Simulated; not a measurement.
SiS2: the gap against volume

SiS2, I-42d, a = 5.500 Å, c = 8.608 Å. The structure is a COD entry; whether it is the stable form wasn't checked. The program: PBEsol, PAW, 420 eV, Γ-centred 6×6×6 mesh on 6 atoms, Gaussian smearing 0.02 eV; no spin polarisation. Shape and atoms are relaxed at each volume; x = ln(V/V0) with V0 = 21.701 Å³/atom. The gap is read at the mesh points alone.

```tsv
x	gap y (eV)
-0.0619	2.551
-0.0305	2.747
0.0000	2.898
0.0296	?
0.0583	3.169
```

**Question.** Fit a straight line to the other rows, give the volume deformation potential of the gap and its pressure coefficient, and predict the missing gap. B0 = 25.5 GPa.

**Answer.** Means x = -0.008525, y = 2.8413; Σ(Δx)² = 0.007870, ΣΔxΔy = 0.03995; the slope is their ratio. y = 2.8845 + 5.0761 x. The slope is the deformation potential a = dE_g/d ln V = 5.08 eV, and dE_g/dP = −a/B0 = -199 meV/GPa. At x = 0.0296 the fit asked for gives 3.035 eV. The run gave 3.037 eV, so the fit is 0.002 eV too low, within the rms miss on the fitted rows (0.016 eV).

Semilocal functionals give gaps under the measured ones; changes of the gap mostly carry over better.

Wall-clock times with 6 atoms in the input, where recorded: PBEsol cell relaxation, 8.1 s on 4 threads of Intel Xeon 6975P-C (Granite Rapids); PBEsol fixed-volume relaxation (4 runs), 20 to 31 s each on 2 threads of Intel Xeon Platinum 8259CL (Skylake/Cascade Lake). Each time covers all that its run computed. The hosts were shared, and the program was a development build.
